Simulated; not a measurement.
Ge2Mo:

```xyz
3
Lattice="-1.6601 1.6601 4.0932 1.6601 -1.6601 4.0932 1.6601 1.6601 -4.0932" Properties=species:S:1:pos:R:3 pbc="T T T"
Mo    0.0000    0.0000    0.0000
Ge    0.0000    0.0000    2.7697
Ge    0.0000    0.0000    5.4167
```

The cell comes from a database or a generator and needn't be the stable form of this composition.

| Quantity | Value |
| --- | --- |
| Program | unnamed code |
| Task | relaxation of cell and atoms |
| Functional | revPBE |
| Potentials or basis | built-in PAW |
| Cutoff | 420 eV (not typed: the program's choice for these potentials) |
| k mesh | 11 × 11 × 11 |
| Occupations | fermi-dirac, width 0.05 eV |
| Spin | no spin polarisation |

At the start: volume 15.04 Å³/atom.

**Question.** How do energy, volume and symmetry change on relaxing?

**Answer.** It ends after 5 steps and the volume is 15.57 Å³/atom (+3.5 %); space group I4/mmm (No. 139, to 0.05 Å).

The path:
```tsv
step	energy change (eV)	largest force (eV/Å)	volume (Å³)
1	0.0000	0.1295	45.12
2	-0.0188	0.0532	47.72
3	-0.0295	0.0208	46.76
4	-0.0296	0.0055	46.71
5	-0.0301	0.0054	46.71
```

Final structure:
```
Mo Ge
1.0
    -1.67504    1.67504    4.16178
     1.67504   -1.67504    4.16178
     1.67504    1.67504   -4.16178
Mo Ge
1 2
Cartesian
  0.0000 0.0000 0.0000
  0.0000 0.0000 2.8162
  0.0000 0.0000 5.5073
```

Caveat: the plane-wave basis is chosen anew once the cell has moved, so the energies of steps on either side of that aren't comparable; the PAW data sets come from PBE, with cores solved anew for the run's functional, which leaves a small shift of forces and pressure.

The revPBE cell relaxation behind this (3 atoms in its input) needed 39 s of wall time on 2 threads of Arm Neoverse N1, with a peak memory of 0.46 GiB. Launch command: `dft run input.yaml --threads 2 --pin off --max-ram 5632MiB --backend cpu --events-out ev --progress --plain --runs-dir out`. The host was shared with other jobs. The program was a development build.
